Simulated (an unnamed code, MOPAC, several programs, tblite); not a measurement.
Energy against volume for LiLuO2 (I4_1/amd) from a database of computed structures, at fixed shape and fractional coordinates, computed by several methods (PBE and r2SCAN, where shown, with plane waves in the unnamed code); the cell shown is that of r2SCAN. With free coordinates or axes held, a curve is too stiff, and on another method's shape its minimum isn't the method's own volume. It is tetragonal, I4_1/amd (No. 141); conventional cell a = 4.355 Å, c = 9.982 Å, 11.83 Å³ an atom. Li has 4 O at 2.19 Å; Lu has 6 O at 2.19–2.25 Å; O has 2 Li at 2.19 Å and 3 Lu at 2.19–2.25 Å. No spin polarisation and no zero-point or thermal motion. Energies count from each curve's lowest point; fits are third-order Birch-Murnaghan.

```cif
data_structure
_symmetry_space_group_name_H-M 'I4_1/amd:1'
_symmetry_Int_Tables_number 141
_cell_length_a 4.3553
_cell_length_b 4.3553
_cell_length_c 9.9815
_cell_angle_alpha 90.000
_cell_angle_beta 90.000
_cell_angle_gamma 90.000
_cell_volume 189.34
loop_
_atom_site_label
_atom_site_type_symbol
_atom_site_symmetry_multiplicity
_atom_site_Wyckoff_symbol
_atom_site_fract_x
_atom_site_fract_y
_atom_site_fract_z
_atom_site_occupancy
Li1 Li 4 b 0.50000 0.00000 0.25000 1
Lu1 Lu 4 a 0.00000 0.00000 0.00000 1
O1 O 8 e 0.50000 0.50000 0.27489 1
```

PM7 (MOPAC), on the shape of the cell shown, as a cluster of 64 atoms at the zone centre:
```
V (Å³/atom)  E (meV/atom)
     10.413        668.70
     11.123        349.02
     11.833        144.71
     12.543         40.68
     13.253          0.00
```
The lowest point is an end point, so the minimum isn't bracketed.

r2SCAN, on the shape of its own relaxed cell:
```csv
V (Å³/atom),E (meV/atom)
11.123,22.01
11.478,5.23
11.833,0.00
12.188,4.66
12.543,17.79
```
V₀ = 11.83 Å³ an atom and B₀ = 148 GPa.

GFN1-xTB (tblite), on the shape of the cell shown, as a cluster of 64 atoms at the zone centre:
```
V (Å³/atom)  E (meV/atom)
     10.413        218.67
     11.123        138.46
     11.833         77.17
     12.543         31.76
     13.253          0.00
```
This method gives a far smaller gap than DFT, or none.
The lowest point is an end point, so the minimum isn't bracketed.

PBE, on the shape of its own relaxed cell:
```tsv
V (Å³/atom)	E (meV/atom)
11.470	20.51
11.836	4.87
12.202	0.00
12.568	4.36
12.934	16.61
```
V₀ = 12.20 Å³ an atom and B₀ = 134 GPa.

light PBE (260 eV, its own mesh), on the shape of the cell shown:
```
V (Å³/atom)  E (meV/atom)
     10.887         43.86
     11.360          2.93
     11.833          4.54
     12.307          0.00
     12.780          0.17
     13.253         24.60
```
The points scatter about a smooth fit, as a low cutoff and a light mesh can make them, so no fit is quoted.

Spin-orbit coupling is left out.

Wall time of the runs, where recorded: PBE single point in the unnamed code (11 runs, 8 atoms), 1.5 to 14 s each on 2 threads; r2SCAN single point in the unnamed code (5 runs, 8 atoms), 22 to 25 s each on 2 threads. They ran on Arm Neoverse V1. Each time covers all that its run computed. The hosts were shared, so the times are rough. The unnamed code was a development build.
